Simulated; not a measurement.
# ZrB12: a trial structure relaxed

Where does ZrB12 go from the start given, structure reported for this formula (Fm-3m, No. 225)?

Program: an electronic-structure code. Level of theory: DFT PBE, scalar-relativistic, plane waves, PAW. These are calculated values, not measurements.

## 1. Starting point

Symmetry: Fm-3m, No. 225, cubic system. Conventional cell: a = 7.407 Å, b = 7.407 Å, c = 7.407 Å, α = 90.00°, β = 90.00°, γ = 90.00°. Zr (site symmetry m-3m) has 24 B at 2.75 Å as nearest neighbours. B (site symmetry mm2) is surrounded by 5 B at 1.68 to 1.78 Å.

Structure file:

```cif
data_structure
_symmetry_space_group_name_H-M 'P 1'
_symmetry_Int_Tables_number 1
_cell_length_a 5.2379
_cell_length_b 5.2379
_cell_length_c 5.2379
_cell_angle_alpha 60.000
_cell_angle_beta 60.000
_cell_angle_gamma 60.000
_cell_volume 101.61
loop_
_atom_site_label
_atom_site_type_symbol
_atom_site_fract_x
_atom_site_fract_y
_atom_site_fract_z
_atom_site_occupancy
Zr1 Zr 0.00000 0.00000 0.00000 1
B1 B 0.83962 0.50000 0.50000 1
B2 B 0.83962 0.50000 0.16038 1
B3 B 0.50000 0.83962 0.16038 1
B4 B 0.50000 0.83962 0.50000 1
B5 B 0.16038 0.50000 0.50000 1
B6 B 0.50000 0.16038 0.50000 1
B7 B 0.50000 0.16038 0.83962 1
B8 B 0.16038 0.50000 0.83962 1
B9 B 0.16038 0.83962 0.50000 1
B10 B 0.50000 0.50000 0.83962 1
B11 B 0.50000 0.50000 0.16038 1
B12 B 0.83962 0.16038 0.50000 1
```

## 2. Probe: one point at the start

Contents of input.yaml:

```yaml
crystal:
  lattice:
    - [0.0, 3.70375, 3.70375]
    - [3.70375, 0.0, 3.70375]
    - [3.70375, 3.70375, 0.0]
  atoms:
    - { symbol: Zr, position: [0.0, 0.0, 0.0] }
    - { symbol: B, position: [0.83962, 0.5, 0.5] }
    - { symbol: B, position: [0.83962, 0.5, 0.16038] }
    - { symbol: B, position: [0.5, 0.83962, 0.16038] }
    - { symbol: B, position: [0.5, 0.83962, 0.5] }
    - { symbol: B, position: [0.16038, 0.5, 0.5] }
    - { symbol: B, position: [0.5, 0.16038, 0.5] }
    - { symbol: B, position: [0.5, 0.16038, 0.83962] }
    - { symbol: B, position: [0.16038, 0.5, 0.83962] }
    - { symbol: B, position: [0.16038, 0.83962, 0.5] }
    - { symbol: B, position: [0.5, 0.5, 0.83962] }
    - { symbol: B, position: [0.5, 0.5, 0.16038] }
    - { symbol: B, position: [0.83962, 0.16038, 0.5] }
basis:
  ecutwfc: 420
kpoints:
  mp_grid: { grid: [4, 4, 4] }
hamiltonian:
  xc: pbe
scf:
  occupations: { method: gaussian, width: 0.1 }
  lower_state_search: "off"
output:
  forces: true
  stress: true
  eigenvalues: true
```

The run is started by

```
dft run input.yaml --threads 1 --pin off --max-ram 2560MiB --backend cpu --events-out ev --progress --plain --runs-dir out
```

The program printed, cut to the lines that bear on the results:

```text
Warning: RAYON_NUM_THREADS=1 ignored (pool sized by the plan → 1); use --threads N
[...]
Pseudopotentials: kind: paw
Pseudopotential: Zr, paw, valence charge 12, recommended cutoff 420 eV (normal), Zr.paw
Pseudopotential: B, paw, valence charge 3, recommended cutoff 420 eV (normal), B.paw
Functional definition: PBE
[...]
Crystal: 13 atoms, lattice volume = 101.614 Å³
Basis set: ecut = 420 eV, 1989 PW (Γ), exchange–correlation on 72×72×72 points (8 copies of the dense FFT grid, shifted against one another)
Bands: 37, of which v1, the nominal top of the filled ones, is band 24 counted from 1 (23 counted from 0)
Symmetry: 48 space group operations
Space group: Fm-3m (ITA 225), of the structure as read, at distance tolerance 4.7e-5 Å
k-points: 8 of 64
[...]
SCF iter   1: F=—  HF=-6057.703516 eV  |F-HF|=—  |Δ(HF+E_count)|=         —  Δρ=3.94e-3  dr2=1.83e-2  ethr=1.77e-3  ⟨swp⟩=5.5  Hψ=1303  notcnv=0  defer=10
[...]
SCF iter   6: F=-6057.700582 eV  HF=-6057.700582 eV  |F-HF|=1.85e-9  |Δ(HF+E_count)|=   6.51e-8  Δρ=2.21e-6  dr2=6.58e-9  ethr=2.08e-10  ⟨swp⟩=8.0  Hψ=1129  notcnv=0
[...]
SCF converged after 6 iterations
Free energy (F): -6057.700582 eV
[...]
E sigma→0 (E₀):  -6057.695762 eV
Entropy (-TS):   -0.009641 eV (-0.742 meV/atom)
Fermi energy:    11.442495 eV
[...]
--- Forces (eV/Å), atoms counted from 1 ---
  atom   1  Zr    -0.00000000     0.00000000    -0.00000000
  atom   2  B      0.00000000    -0.09946653    -0.09946653
  atom   3  B      0.09946653     0.00000000    -0.09946653
  atom   4  B     -0.00000000     0.09946653    -0.09946653
  atom   5  B     -0.09946653    -0.00000000    -0.09946653
  atom   6  B     -0.00000000     0.09946653     0.09946653
  atom   7  B      0.09946653     0.00000000     0.09946653
  atom   8  B      0.00000000    -0.09946653     0.09946653
[...]
--- Stress (GPa, compression-positive) ---
       -0.791267       0.000000      -0.000000
        0.000000      -0.791267       0.000000
       -0.000000      -0.000000      -0.791267
  P = ⅓ Tr σ = -0.7913 GPa (-7.913 kbar)
--- Band table (eV; the first three rows and the last of 8) ---
[...]
```

It took 5.1 s on 1 thread of an x86-64 CPU, shared host; peak memory 0.37 GiB.

Read-out: pressure -0.8 GPa, largest force 0.14 eV/Å, gap on this mesh none (metal). By this gap the next run takes a mesh of 10×10×10.

## 3. The relaxation

Edit input.yaml of step 2 so:

```diff
@@ -22,3 +22,3 @@
 kpoints:
-  mp_grid: { grid: [4, 4, 4] }
+  mp_grid: { grid: [10, 10, 10] }
 hamiltonian:
@@ -27,3 +27,2 @@
   occupations: { method: gaussian, width: 0.1 }
-  lower_state_search: "off"
 output:
@@ -32 +31,6 @@
   eigenvalues: true
+relax:
+  adjacent_minimum: "off"
+  f_tol: 0.01
+  max_steps: 80
+  cell: { stress_tol: 0.05 }
```

The run is started by

```
dft run input.yaml --threads 1 --pin off --max-ram 2560MiB --backend cpu --events-out ev --progress --plain --runs-dir out
```

The program printed:

```text
Warning: RAYON_NUM_THREADS=1 ignored (pool sized by the plan → 1); use --threads N
Engine: dft, x86_64-unknown-linux-gnu
Pseudopotentials: kind: paw
Pseudopotential: Zr, paw, valence charge 12, recommended cutoff 420 eV (normal), Zr.paw
Pseudopotential: B, paw, valence charge 3, recommended cutoff 420 eV (normal), B.paw
Functional definition: PBE
  parameter kappa = 0.804
  parameter beta = 0.06672455060314922
  exchange = pbe_x(kappa = kappa, mu = beta*pi^2/3)
  correlation = pbe_c(beta = beta)
Crystal: 13 atoms, lattice volume = 101.614 Å³
Basis set: ecut = 420 eV, 1989 PW (Γ), exchange–correlation on 72×72×72 points (8 copies of the dense FFT grid, shifted against one another)
Bands: 37, of which v1, the nominal top of the filled ones, is band 24 counted from 1 (23 counted from 0)
Symmetry: 48 space group operations
Space group: Fm-3m (ITA 225), of the structure as read, at distance tolerance 4.7e-5 Å
k-points: 47 of 1000
Non-local potential: Zr, projectors of the file, l = 0: 3, l = 1: 2, l = 2: 2, l = 3: 2
Non-local potential: B, projectors of the file, l = 0: 2, l = 1: 2, l = 2: 1
PAW form: soft (Blöchl's): semilocal exchange-correlation on the pseudo side does not see the compensation charge
PAW one-centre angular grid: Zr, 590 points (default); XC on 64 Gauss nodes
PAW one-centre angular grid: B, 110 points (default); XC on 64 Gauss nodes
Initial density: superposition of atomic densities (neutral atoms: chi_scale 0, normalization atom), corrected by the library's trained network
Initial wavefunctions: pseudopotential atomic-orbital guess
Functional: x = pbe(κ = 0.804, μ = 0.2195149727645171), c = pbe(β = 0.06672455060314922)
SCF iter   1: F=—  HF=-6057.657415 eV  |F-HF|=—  |Δ(HF+E_count)|=         —  Δρ=3.69e-3  dr2=1.47e-2  ethr=1.77e-3  ⟨swp⟩=5.7  Hψ=7789  notcnv=0  defer=78
preconditioner: auto → Kerker (q_TF=auto, 2.408 Å⁻¹)  [metal: Δε(μ)=0.035 eV  Ē_g=10.447 eV  σ=0.100 eV  W_gap=0.19  n_scr=26 (ndim 8)  ℏωp=23.3 eV  f_vac=0.000  D(μ)=1.93/eV (n_scr^D=14)]
SCF iter   2: F=—  HF=-6057.656050 eV  |F-HF|=—  |Δ(HF+E_count)|=   1.36e-3  Δρ=2.11e-3  dr2=4.11e-3  ethr=3.06e-5  ⟨swp⟩=1.0  Hψ=2115  notcnv=0  defer=89
SCF iter   3: F=—  HF=-6057.655667 eV  |F-HF|=—  |Δ(HF+E_count)|=   3.83e-4  Δρ=3.12e-4  dr2=1.04e-4  ethr=8.56e-6  ⟨swp⟩=2.7  Hψ=2301  notcnv=0  defer=89
SCF iter   4: F=—  HF=-6057.655652 eV  |F-HF|=—  |Δ(HF+E_count)|=   1.53e-5  Δρ=6.48e-5  dr2=8.22e-6  ethr=2.16e-7  ⟨swp⟩=2.3  Hψ=2520  notcnv=0  defer=89
SCF iter   5: F=—  HF=-6057.655668 eV  |F-HF|=—  |Δ(HF+E_count)|=   1.62e-5  Δρ=2.51e-5  dr2=8.71e-7  ethr=1.71e-8  ⟨swp⟩=2.8  Hψ=2378  notcnv=0  defer=89
SCF iter   6: F=-6057.655669 eV  HF=-6057.655669 eV  |F-HF|=2.91e-8  |Δ(HF+E_count)|=   6.30e-7  Δρ=4.92e-6  dr2=3.31e-8  ethr=2.08e-10  ⟨swp⟩=10.0  Hψ=8052  notcnv=0
SCF 1 converged in 6 iterations: F = -6057.655669 eV  dr2 = 3.31e-8
relax step   1: F+E_penalty+E_count = -6057.65566862 eV  Δ(F+E_penalty+E_count) = +0.000e0 eV  max|allowed force component| = 8.097e-2 eV/Å  Δτ_max = 0.0000 Å  P = -0.672 GPa  Ω = 101.614 Å³  (6 SCF iters, dr2 threshold 1.00e-7 eV, accepted)
Crystal: 13 atoms, lattice volume = 101.476 Å³
Initial density: handed on by an earlier stage of this run
Initial wavefunctions: those handed on with the density
iter 1 solved again at ethr=9.04e-7 eV; its pass at ethr=3.10e-3 eV (dr2=4.34e-4 eV) is discarded
SCF iter   1: F=—  HF=-6057.657722 eV  |F-HF|=—  |Δ(HF+E_count)|=         —  Δρ=4.79e-4  dr2=4.32e-4  ethr=9.04e-7  ⟨swp⟩=1.0  Hψ=5803  notcnv=0
preconditioner: auto → Kerker (q_TF=auto, 2.408 Å⁻¹)  [metal: Δε(μ)=0.045 eV  Ē_g=10.486 eV  σ=0.100 eV  W_gap=0.25  n_scr=26 (ndim 8)  ℏωp=23.3 eV  f_vac=0.000  D(μ)=1.90/eV (n_scr^D=14)]
SCF iter   2: F=—  HF=-6057.657647 eV  |F-HF|=—  |Δ(HF+E_count)|=   7.48e-5  Δρ=2.71e-4  dr2=1.40e-4  ethr=8.99e-7  ⟨swp⟩=1.0  Hψ=1739  notcnv=0
SCF iter   3: F=—  HF=-6057.657600 eV  |F-HF|=—  |Δ(HF+E_count)|=   4.66e-5  Δρ=3.07e-5  dr2=1.77e-6  ethr=2.92e-7  ⟨swp⟩=2.0  Hψ=2410  notcnv=0
SCF iter   4: F=-6057.657600 eV  HF=-6057.657600 eV  |F-HF|=5.97e-8  |Δ(HF+E_count)|=   9.28e-8  Δρ=1.30e-5  dr2=2.36e-7  ethr=2.35e-9  ⟨swp⟩=6.2  Hψ=7599  notcnv=0
SCF 2 converged in 4 iterations: F = -6057.657600 eV  dr2 = 2.36e-7
relax step   2: F+E_penalty+E_count = -6057.65760012 eV  Δ(F+E_penalty+E_count) = -1.931e-3 eV  max|allowed force component| = 4.368e-2 eV/Å  Δτ_max = 0.0011 Å  P = -0.346 GPa  Ω = 101.476 Å³  energy of the carried Pulay correction = +2.927e-4 eV  (4 SCF iters, dr2 threshold 1.13e-6 eV, accepted)
Crystal: 13 atoms, lattice volume = 101.334 Å³
iter 1 solved again at ethr=1.18e-6 eV; its pass at ethr=3.10e-3 eV (dr2=5.67e-4 eV) is discarded
SCF iter   1: F=—  HF=-6057.658712 eV  |F-HF|=—  |Δ(HF+E_count)|=         —  Δρ=5.52e-4  dr2=5.65e-4  ethr=1.18e-6  ⟨swp⟩=1.0  Hψ=5805  notcnv=0
preconditioner: auto → Kerker (q_TF=auto, 2.409 Å⁻¹)  [metal: Δε(μ)=0.053 eV  Ē_g=10.501 eV  σ=0.100 eV  W_gap=0.29  n_scr=26 (ndim 8)  ℏωp=23.3 eV  f_vac=0.000  D(μ)=1.88/eV (n_scr^D=14)]
SCF iter   2: F=—  HF=-6057.658598 eV  |F-HF|=—  |Δ(HF+E_count)|=   1.14e-4  Δρ=3.13e-4  dr2=1.86e-4  ethr=1.18e-6  ⟨swp⟩=1.0  Hψ=1739  notcnv=0
SCF iter   3: F=—  HF=-6057.658546 eV  |F-HF|=—  |Δ(HF+E_count)|=   5.23e-5  Δρ=3.46e-5  dr2=2.15e-6  ethr=3.88e-7  ⟨swp⟩=2.0  Hψ=2415  notcnv=0
SCF iter   4: F=—  HF=-6057.658546 eV  |F-HF|=—  |Δ(HF+E_count)|=   6.94e-8  Δρ=1.46e-5  dr2=3.03e-7  ethr=6.24e-10  ⟨swp⟩=6.6  Hψ=7848  notcnv=0
SCF iter   5: F=-6057.658546 eV  HF=-6057.658546 eV  |F-HF|=7.01e-9  |Δ(HF+E_count)|=   1.11e-7  Δρ=2.74e-6  dr2=1.15e-8  ethr=6.24e-10  ⟨swp⟩=4.2  Hψ=5104  notcnv=0
SCF 3 converged in 5 iterations: F = -6057.658546 eV  dr2 = 1.15e-8
relax step   3: F+E_penalty+E_count = -6057.65854578 eV  Δ(F+E_penalty+E_count) = -9.457e-4 eV  max|allowed force component| = 6.280e-4 eV/Å  Δτ_max = 0.0013 Å  P = -0.007 GPa  Ω = 101.334 Å³  energy of the carried Pulay correction = +5.920e-4 eV  (5 SCF iters, dr2 threshold 2.99e-7 eV, accepted)
Initial wavefunctions: pseudopotential atomic-orbital guess (no wavefunctions were taken with the density)
iter 1 solved again at ethr=6.32e-8 eV; its pass at ethr=3.10e-3 eV (dr2=3.04e-5 eV) is discarded
SCF iter   1: F=—  HF=-6057.657956 eV  |F-HF|=—  |Δ(HF+E_count)|=         —  Δρ=9.43e-6  dr2=2.08e-8  ethr=6.32e-8  ⟨swp⟩=3.0  Hψ=12749  notcnv=0
preconditioner: auto → Kerker (q_TF=auto, 2.409 Å⁻¹)  [metal: Δε(μ)=0.051 eV  Ē_g=10.499 eV  σ=0.100 eV  W_gap=0.28  n_scr=26 (ndim 8)  ℏωp=23.3 eV  f_vac=0.000  D(μ)=1.89/eV (n_scr^D=14)]
SCF iter   2: F=—  HF=-6057.657974 eV  |F-HF|=—  |Δ(HF+E_count)|=   1.75e-5  Δρ=5.25e-6  dr2=9.06e-9  ethr=4.33e-11  ⟨swp⟩=2.3  Hψ=2682  notcnv=0
SCF iter   3: F=—  HF=-6057.657974 eV  |F-HF|=—  |Δ(HF+E_count)|=   1.75e-8  Δρ=6.73e-7  dr2=7.10e-10  ethr=1.89e-11  ⟨swp⟩=2.0  Hψ=2614  notcnv=0
SCF iter   4: F=-6057.657974 eV  HF=-6057.657974 eV  |F-HF|=2.55e-11  |Δ(HF+E_count)|=  5.35e-10  Δρ=2.17e-7  dr2=5.30e-11  ethr=1.00e-12  ⟨swp⟩=4.6  Hψ=7480  notcnv=0
SCF 4 converged in 4 iterations: F = -6057.657974 eV  dr2 = 5.30e-11
relax step   4: F+E_penalty+E_count = -6057.65797398 eV  Δ(F+E_penalty+E_count) = +5.718e-4 eV  max|allowed force component| = 6.839e-4 eV/Å  Δτ_max = 0.0000 Å  P = -0.012 GPa  Ω = 101.334 Å³  stress off target by 1.21e-2 GPa  SCF on the basis re-selected at this cell (its energy is not comparable with the rows above)  (4 SCF iters)
basis re-selected at this cell: Δ(F+E_penalty+E_count) = +5.718e-4 eV, ΔP = -0.005 GPa vs the last step (what re-selecting the basis moved, of the pressure what is left beyond the Pulay correction that the steps carried, after the strain that the cell walked since its last selection, with what the two solves' SCF thresholds leave and, on support functions, any second-order correction that the steps lacked; it is no measure of the basis error at this ecutwfc). This SCF's stress stands 1.21e-2 GPa from its target on what of the cell is left free (relax.cell.stress_tol is 5.00e-2 GPa) and its largest allowed force component is 6.84e-4 eV/Å (relax.f_tol is 1.00e-2 eV/Å): within both
SCF converged after 4 iterations
Free energy (F): -6057.657974 eV
Harris-Foulkes:  -6057.657974 eV  (|F-HF|=2.55e-11)
Internal energy: -6057.648528 eV  (E = F + TS)
E sigma→0 (E₀):  -6057.653251 eV
Entropy (-TS):   -0.009446 eV (-0.727 meV/atom)
Fermi energy:    11.568363 eV
--- Per-component energies (eV) ---
  E_band       = 38.858897
  E_kinetic    = 929.649951
  E_local      = -852.232250  (includes V_loc(G=0)·N_el)
  E_nonlocal   = 217.050636
  E_hartree    = 255.914849
  E_xc         = -552.639704
  E_vxc        = -655.699740  (∫ρ·V_xc dr)
  E_paw        = -3896.894804  (= ΣΔE_a)
  E_vpaw       = -111.739273  (= ΣTr[D̂ρ^β])
  E_aug_tail   = -0.000008  (compensation charges beyond the density's cutoff)
  E_ewald      = -2158.497199
  E_smearing   = -0.009446  (= −TS)
  E_closure    = 0.000000  (closes the sum)
  Σ components = -6057.657974   (vs F -6057.657974, Δ=0.00e0)
--- Forces (eV/Å), atoms counted from 1 ---
  atom   1  Zr     0.00000000    -0.00000000    -0.00000000
  atom   2  B     -0.00000000     0.00068391     0.00068391
  atom   3  B     -0.00068391    -0.00000000     0.00068391
  atom   4  B      0.00000000    -0.00068391     0.00068391
  atom   5  B      0.00068391     0.00000000     0.00068391
  atom   6  B      0.00000000    -0.00068391    -0.00068391
  atom   7  B     -0.00068391    -0.00000000    -0.00068391
  atom   8  B     -0.00000000     0.00068391    -0.00068391
  atom   9  B      0.00068391     0.00000000    -0.00068391
  atom  10  B      0.00068391    -0.00068391     0.00000000
  atom  11  B      0.00068391     0.00068391    -0.00000000
  atom  12  B     -0.00068391    -0.00068391    -0.00000000
  atom  13  B     -0.00068391     0.00068391    -0.00000000
  max |Σ_I F_I| component: 2.74e-17 eV/Å
--- Stress (GPa, compression-positive) ---
       -0.012130       0.000000       0.000000
        0.000000      -0.012130      -0.000000
        0.000000      -0.000000      -0.012130
  P = ⅓ Tr σ = -0.0121 GPa (-0.121 kbar)
--- Band table (eV; the first three rows and the last of 47) ---
  k-point 0: bands = ["-38.1275", "-16.1645", "-16.1645", "-16.1645", "-3.8273", "1.4444", "1.4444", "1.4444", "2.7501", "2.7501", "2.7501", "3.3464", "4.1197", "4.1197", "4.1999", "6.8026", "6.8026", "6.8026", "9.8151", "9.8151", "9.8151", "10.4829", "10.4829", "14.2434", "14.2434", "14.2434", "14.4870", "14.4870", "14.4870", "15.0974", "15.0974", "16.1082", "16.7111", "16.7111", "16.7111", "17.3258", "17.3258"]
  k-point 1: bands = ["-38.1275", "-16.1654", "-16.1646", "-16.1646", "-3.7703", "1.0304", "1.3579", "1.3579", "2.7016", "2.8638", "2.8638", "3.6679", "4.1486", "4.1486", "4.5106", "6.6861", "6.9256", "6.9256", "9.6313", "9.6313", "9.7220", "10.3234", "10.3234", "13.9398", "13.9398", "14.2236", "14.4171", "14.8692", "14.8692", "15.1199", "15.1199", "16.3421", "16.4410", "16.4410", "16.7363", "17.4224", "17.6512"]
  k-point 2: bands = ["-38.1275", "-16.1678", "-16.1650", "-16.1650", "-3.6050", "0.2907", "1.1790", "1.1790", "2.5262", "3.0857", "3.0857", "4.2919", "4.2919", "4.3303", "5.1986", "6.4659", "7.2471", "7.2471", "8.9610", "8.9610", "9.4020", "10.2342", "10.2342", "13.5367", "13.5367", "14.1737", "14.2699", "14.6860", "14.6860", "15.4996", "15.4996", "16.2340", "16.2340", "16.8000", "17.0224", "17.6288", "18.4143"]
  k-point 46: bands = ["-38.1274", "-16.1716", "-16.1699", "-16.1681", "-2.7039", "-0.6420", "-0.3030", "0.0778", "2.7590", "3.4525", "3.8079", "4.5520", "5.6921", "6.4382", "6.9370", "6.9463", "7.1234", "8.2697", "8.3715", "8.7758", "8.7902", "9.0853", "9.2043", "9.3185", "11.3617", "12.7666", "13.3791", "15.1836", "15.4649", "15.8085", "16.1037", "16.6393", "16.7501", "17.1275", "17.1957", "17.9118", "18.4259"]
--- Relaxed structure (3 steps of the walk, 3 accepted, 1 SCFs on fresh bases) ---
  F+E_penalty+E_count = -6057.65797398 eV   max|allowed force component| = 6.839e-4 eV/Å   (the final SCF, on the basis selected at the relaxed cell)
  cell:  # Å, volume = 101.3345 Å³
    - [-2.4680708284338014e-34, 3.700346486380207, 3.700346486380207]
    - [3.700346486380207, 3.343837896587731e-34, 3.700346486380207]
    - [3.700346486380207, 3.700346486380207, 2.149610076377827e-34]
  atoms:
    - { symbol: Zr, position: [-2.5895428196128243e-20, 3.3776645473210572e-21, 1.91400991014861e-20] }
    - { symbol: B, position: [0.8391466945632858, 0.5000000000000001, 0.5000000000000002] }
    - { symbol: B, position: [0.8391466945632859, 0.5, 0.16085330543671428] }
    - { symbol: B, position: [0.5, 0.8391466945632859, 0.16085330543671428] }
    - { symbol: B, position: [0.5000000000000001, 0.8391466945632858, 0.5000000000000002] }
    - { symbol: B, position: [0.16085330543671428, 0.5000000000000001, 0.5] }
    - { symbol: B, position: [0.5000000000000001, 0.16085330543671428, 0.5] }
    - { symbol: B, position: [0.5, 0.16085330543671433, 0.8391466945632859] }
    - { symbol: B, position: [0.16085330543671433, 0.5, 0.8391466945632859] }
    - { symbol: B, position: [0.16085330543671433, 0.8391466945632859, 0.5000000000000001] }
    - { symbol: B, position: [0.5000000000000001, 0.5000000000000001, 0.8391466945632858] }
    - { symbol: B, position: [0.5000000000000001, 0.5000000000000001, 0.16085330543671428] }
    - { symbol: B, position: [0.8391466945632859, 0.16085330543671433, 0.5000000000000001] }
```

Run time: 95 s. Hardware: 1 thread of an x86-64 CPU, shared host; peak memory 0.49 GiB.

The steps of the relaxation:

```csv
step,E - E(step 1) (eV/cell),largest force component (eV/Å),pressure (GPa),volume (Å³)
1,0.0000,0.0810,-0.67,101.61
2,-0.0019,0.0437,-0.35,101.48
3,-0.0029,0.0006,-0.01,101.33
4,-0.0023,0.0007,-0.01,101.33
```

Step 1 is the start. Step 4 repeats the geometry before it on a plane-wave basis chosen anew for that cell, so its energy need not be comparable with the rows above.

|  | before | after | change |
| --- | --- | --- | --- |
| a (Å) | 5.238 | 5.233 | -0.1 % |
| b (Å) | 5.238 | 5.233 | -0.1 % |
| c (Å) | 5.238 | 5.233 | -0.1 % |
| volume (Å³/atom) | 7.82 | 7.79 | -0.3 % |
| shortest distance (Å) | 1.680 | 1.684 | +0.2 % |
| space group (0.01 Å) | Fm-3m | Fm-3m | same |

Forces and stress were held to the start's 48 operations: a distortion of lower symmetry was not tested.

(Continued in part 2 of 2.)
